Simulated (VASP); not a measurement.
A run of VASP 6.6.1 is set up as follows.

POSCAR

```
SrGaSiH
1.0
    4.2293655300      0.0000000000      0.0000000000
   -2.1146827600      3.6627369800      0.0000000000
    0.0000000000      0.0000000000      5.0517898400
Sr Ga H Si
1 1 1 1
Direct
    0.0000000000      0.0000000000      0.0000000000
    0.6667000000      0.3333000000      0.5494000000
    0.6667000000      0.3333000000      0.9031000000
    0.3333000000      0.6667000000      0.4444000000
```

The input INCAR.step1:

```
ALGO = Normal
EDIFF = 1E-4
ENCUT = 520
GGA = PE
ISMEAR = -5
LASPH = True
LCHARG = False
LREAL = False
LWAVE = True
NELM = 100
PREC = Accurate
SIGMA = 0.1
```

INCAR.step2

```
ALGO = Normal
EDIFF = 1E-6
ENCUT = 520
ISIF = 2
ISMEAR = -1
ISTART = 1
LASPH = True
LCHARG = False
LMIXTAU = True
LORBIT = 11
LREAL = False
LWAVE = False
METAGGA = R2SCAN
NELM = 100
PREC = Accurate
SIGMA = 0.1
```

KPOINTS

```
k-points
0
Gamma
  7 7 5
```

Potentials or basis: VASP PAW PBE potentials, release 64 (Sr_sv, Ga_d, H, Si).

The run is started by

```bash
$ cat potpaw_PBE.64/Sr_sv/POTCAR potpaw_PBE.64/Ga_d/POTCAR potpaw_PBE.64/H/POTCAR potpaw_PBE.64/Si/POTCAR > POTCAR
$ cp INCAR.step1 INCAR
$ mpirun -np 1 vasp_std > vasp.out
$ cp INCAR.step2 INCAR
$ mpirun -np 1 vasp_std > vasp.out
```

Task: Predict the largest force.

Result: 0.188 eV/Å.

Task: Predict the pressure.

Result: -2.5 GPa.

Stress tensor (GPa, compression positive):
```
-2.84  0.00  0.00
 0.00 -2.84  0.00
 0.00  0.00 -1.97
```

Caveat: the PAW data sets were made with another functional, which shifts forces and pressure a little.

The r2SCAN single point behind this (4 atoms in its input) took 4.1 min on one MPI rank of Intel Xeon Platinum 8559C (Emerald Rapids). The host was shared with other jobs, which can slow a run.
